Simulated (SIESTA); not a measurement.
## Ni under changes of volume

One of the cells (10.597 Å³/atom); the others are scaled copies at fixed shape and fractional positions:

```xyz
1
Lattice="-1.3837 1.3837 1.3837 1.3837 -1.3837 1.3837 1.3837 1.3837 -1.3837" Properties=species:S:1:pos:R:3 pbc="T T T"
Ni    0.0000    0.0000    0.0000
```

This isn't the form of Ni at room conditions, which is fcc.

```yaml
Program: SIESTA 5.4.2
Functional: LDA
Potentials_or_basis: PseudoDojo 0.4 standard (LDA files)
Basis: DZP (energy shift 0.003 Ry; two zetas on semicore shells)
Grid_cutoff: 800 Ry
Energy_shift: 0.003 Ry
k_mesh: 10 × 10 × 10
Occupations: fermi-dirac, width 0.05 eV
Spin: collinear spin, ferromagnetic start
Starting_moments: "[1.0] μB"
```

| volume (Å³/atom) | energy over the lowest point (meV/atom) | pressure (GPa) | moment (μB per cell) |
| --- | --- | --- | --- |
| 9.962 | 0.00 | 0.8 | 0.00 |
| 10.174 | 2.72 | -4.4 | 0.00 |
| 10.385 | 12.77 | -9.2 | 0.20 |
| 10.597 | ? | ? | ? |
| 10.809 | 46.71 | -15.9 | 0.42 |
| 11.021 | 69.78 | -18.4 | 0.52 |
| 11.233 | 95.74 | -21.1 | 0.56 |

**Question.** What does the run at 10.597 Å³/atom give?

**Answer.** Energy over the lowest point 27.33 meV/atom; pressure -12.5 GPa; moment 0.34 μB per cell.

Worked out: A Birch-Murnaghan fit of order 3 (a polynomial in V^(-2/3)) to the other rows has its minimum at 9.98 Å³/atom with B0 = V·E''(V) = 272 GPa and B' = 7.4. It gives 27.43 meV/atom at 10.597 Å³/atom, against the run's 27.33, and -dE/dV = -13.1 GPa, against -12.5. A parabola through the other rows of the moment, of slope 0.496 μB per Å³/atom there, gives 0.30 μB, against the run's 0.34.

Energies are extrapolated to zero smearing.

Caveats: short orbitals over semicore shells can move pressures by several GPa; the basis of atomic orbitals isn't converged, which shifts pressures, moduli and gaps.

Cost: 7 timed runs behind this (LDA single point) needed 48 s to 3 min of wall time each (median 90 s), on one thread of Arm Neoverse V1. Launch command of the longest: `siesta Ni.fdf > Ni.out 2>&1`. The hosts were shared with other jobs.
